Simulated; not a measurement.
Crystal: YbSe.

```
Yb Se
1.0
     0.00000    2.93350    2.93350
     2.93350    0.00000    2.93350
     2.93350    2.93350    0.00000
Yb Se
1 1
Direct
  0.00000 0.00000 0.00000
  0.50000 0.50000 0.50000
```

Base run:

- Program: an electronic-structure code
- Functional: PBEsol
- Potentials or basis: built-in PAW
- Cutoff: 420 eV
- Density cutoff: 1680 eV
- k mesh: 8 × 8 × 8
- Occupations: fermi-dirac, width 0.05 eV
- Spin: collinear spin, ferromagnetic start
- Starting moments: [1.0, 0.0] μB
- Hubbard terms: Yb f U = 3 eV

Its results: band gap on the k mesh 0.10 eV, indirect (least direct gap 0.35 eV); pressure -1.6 GPa; net moment 0.00 μB per cell.

The run is repeated on the same cell with these changes: hubbard terms from Yb f U = 3 eV to Yb f U = 1 eV. What comes out?

Band gap on the k mesh none (metal or under the smearing width); pressure -2.9 GPa; net moment 0.00 μB per cell.

Caveats: the magnetic or orbital state may not be the lowest; spin-orbit coupling is left out, which moves the levels of the heavy elements; the PAW data sets come from PBE, with cores solved anew for the run's functional, which leaves a small shift of forces and pressure.

A k mesh can miss the band edges.

Not every run made on this cell is shown here.

Cost: of two timed runs behind this (inputs of 2 atoms), the shorter took 7.5 s of wall time and the longer 28 s, on 2 threads of Arm Neoverse V2. Launch command: `dft run input.yaml --threads 2 --pin off --max-ram 5632MiB --backend cpu --events-out ev --progress --plain --runs-dir out`. The hosts were shared with other jobs. The program was a development build.
